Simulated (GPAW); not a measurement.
A run of GPAW 26.7.0 is set up as follows.

File run.py:

```python
from ase import Atoms
from ase.calculators.mixing import SumCalculator
from ase.filters import FrechetCellFilter
from ase.io import write
from ase.optimize import BFGS
from dftd3.ase import DFTD3
from gpaw import GPAW, PW, setup_paths

setup_paths.insert(0, '.')

atoms = Atoms(['Se', 'Mg'],
              cell=[[0.0, 2.7255, 2.7255],
                    [2.7255, 0.0, 2.7255],
                    [2.7255, 2.7255, 0.0]],
              scaled_positions=[[0.5, 0.5, 0.5],
                                [0.0, 0.0, 0.0]],
              pbc=True)

calc = GPAW(mode=PW(800),
            xc='PBEsol',
            kpts={'size': (8, 8, 8), 'gamma': True},
            occupations={'name': 'fermi-dirac', 'width': 0.05},
            nbands=16,
            convergence={'density': 1e-05, 'forces': 0.0001},
            maxiter=150,
            txt='gpaw.txt')
atoms.calc = SumCalculator([calc, DFTD3(damping='d3bj', params_tweaks=dict(method='pbesol', atm=True))])
opt = BFGS(FrechetCellFilter(atoms), trajectory='relax.traj', logfile='-')
done = opt.run(fmax=0.02, steps=60)
calc.write('gs.gpw')
write('result.traj', atoms)
print('Converged:', done)
print('Cell:', atoms.cell.cellpar().round(4))
print('Volume:', round(atoms.get_volume(), 4))
print(atoms.get_scaled_positions().round(5))
```

Potentials or basis: PAW data sets generated in the run's folder for this functional, pw.

Run with:

```bash
$ gpaw-setup -f PBEsol Mg Se
$ OMP_NUM_THREADS=1 python run.py
```

(1) Estimate the dispersion energy per atom.

(2) Predict the relaxed cell.

(3) Predict the space group after relaxing (to 0.05 Å).

Results:

(1) -0.314 eV.

(2) a = 3.809 Å, b = 3.809 Å, c = 3.809 Å, α = 60.00°, β = 60.00°, γ = 60.00°.

(3) Fm-3m (No. 225).

Caveat: the real-space grid changes only in steps as the cell moves.

Cost: the GPAW run behind this (2 atoms in its input) took 44 s (wall time) on one thread of Arm Neoverse V2. The host was shared with other jobs, which can slow a run.
